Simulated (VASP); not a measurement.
Set up this calculation in VASP 6.6.1, as the native input.

| Property | Result |
| --- | --- |
| Task | single point |
| Functional | PBE |
| Potentials or basis | VASP PAW PBE potentials, release 64 (Ti_sv, B) |
| Cutoff | 520 eV |
| k mesh | 8 × 8 × 8 |
| Occupations | gaussian, width 0.1 eV |
| Spin | no spin polarisation |
| Dipole correction | no |
| Further INCAR settings | ALGO = Normal; EDIFF = 1e-06; NBANDS = 14 |

The structure of TiB lies in POSCAR:

```
TiB
1.0
    0.0000000000      2.4798190218      2.4798190218
    2.4798190218      0.0000000000      2.4798190218
    2.4798190218      2.4798190218      0.0000000000
Ti B
1 1
Direct
    0.7500000000      0.7500000000      0.7500000000
    0.0000000000      0.0000000000      0.0000000000
```

One way to write it, as run:

INCAR

```
SYSTEM = TiB
PREC     = Accurate       ! precision mode
ENCUT    = 520            ! plane-wave cutoff, eV
EDIFF    = 1E-6           ! SCF threshold, eV
ISMEAR   = 0              ! smearing method
SIGMA    = 0.1            ! smearing width, eV
LREAL    = .False.        ! projectors in reciprocal space
LASPH    = .True.         ! aspherical terms in the spheres
NELM     = 100            ! most SCF steps
ALGO     = Normal         ! electronic algorithm
ISIF     = 2              ! what is computed and relaxed
LWAVE    = .False.        ! write WAVECAR
LCHARG   = .False.        ! write CHGCAR
GGA      = PE             ! functional
NBANDS   = 14             ! bands
```

KPOINTS

```
regular mesh
0
Gamma
  8 8 8
  0 0 0
```

Potentials or basis: VASP PAW PBE potentials, release 64 (Ti_sv, B).

Command:

```console
$ cat potpaw_PBE.64/Ti_sv/POTCAR potpaw_PBE.64/B/POTCAR > POTCAR
$ mpirun -np 1 vasp_std > vasp.out
```

It gave:

```yaml
Pressure: 0.1 GPa
Band_gap_on_the_k_mesh: none (metal or under the smearing width)
```

It took 7.3 s on 1 thread of Intel(R) Xeon(R) 6975P-C (Granite Rapids) (shared host), peak memory 0.15 GiB.
